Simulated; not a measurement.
Density of states of VS (P6_3/mmc, a = 3.169 Å, b = 3.169 Å, c = 6.117 Å, α = 90.00°, β = 90.00°, γ = 120.00°), in states per eV and primitive cell, averaged over bins of 0.4 eV. Theory: DFT PBE, scalar-relativistic, plane waves, PAW.

Plane waves to 420 eV, a k mesh through Γ of 12×12×8 on the computed 4-atom cell and Gaussian smearing (0.10 eV); no spin polarisation.

The cell is relaxed at this level. The states (both spins) are summed by tetrahedra on a 18×18×12 mesh at the self-consistent density. Energies are bin centres; the table starts no lower than −8 eV and ends at 6 eV, or lower where the solved bands end.

It is a metal at this level.

```
E − E_F (eV) total V 3d S 3p V 4s S 3s
       -7.85   1.27  0.18  0.92  0.13  0.02
       -7.45   2.27  0.31  1.68  0.19  0.05
       -7.05   3.23  0.46  2.44  0.21  0.07
       -6.65   1.29  0.21  0.94  0.07  0.05
       -6.25   1.51  0.29  1.09  0.06  0.03
       -5.85   3.04  0.69  2.19  0.06  0.03
       -5.45   5.12  1.15  3.78  0.04  0.03
       -5.05   3.07  0.79  2.16  0.02  0.02
       -4.65   2.92  0.89  1.95  0.01  0.01
       -4.25   2.47  0.79  1.61  0.01  0.01
       -3.85   1.56  0.47  1.04  0.00  0.01
       -3.45   0.94  0.28  0.64  0.00  0.00
       -3.05   0.43  0.15  0.26  0.00  0.00
       -2.65   0.32  0.19  0.12  0.00  0.00
       -2.25   1.08  0.85  0.15  0.01  0.01
       -1.85   1.66  1.36  0.18  0.02  0.01
       -1.45   3.14  2.71  0.15  0.08  0.01
       -1.05   3.02  2.70  0.08  0.05  0.01
       -0.65   2.56  2.34  0.10  0.01  0.01
       -0.25   3.09  2.76  0.17  0.02  0.02
        0.15   3.06  2.64  0.27  0.02  0.04
        0.55   4.60  3.98  0.40  0.04  0.07
        0.95   6.82  6.00  0.52  0.07  0.11
        1.35   6.27  5.48  0.56  0.06  0.09
        1.75   2.35  1.70  0.41  0.04  0.14
        2.15   2.84  1.91  0.53  0.04  0.23
        2.55   3.26  2.10  0.77  0.07  0.18
        2.95   4.12  2.47  1.12  0.18  0.12
        3.35   1.98  1.10  0.59  0.14  0.02
        3.75   0.23  0.08  0.04  0.05  0.00
        4.15   0.39  0.04  0.03  0.15  0.01
        4.55   0.68  0.07  0.05  0.26  0.01
        4.95   1.01  0.10  0.08  0.37  0.01
        5.35   1.36  0.12  0.11  0.46  0.03
```

The columns after the total are the main Löwdin projections on the occupied valence shells of the potentials; 1 other is left out. The rest of the total lies in those, in shells that are empty in the free atom, which aren't projected, and between the atoms.

A ferromagnetic start lost its moments in a first run, so spin was left out; other magnetic orders weren't tried.

Cost: 1 run of about 2.1 core-minutes, on Intel Xeon Processor @ 2.50GHz (Skylake/Cascade Lake) (shared hosts).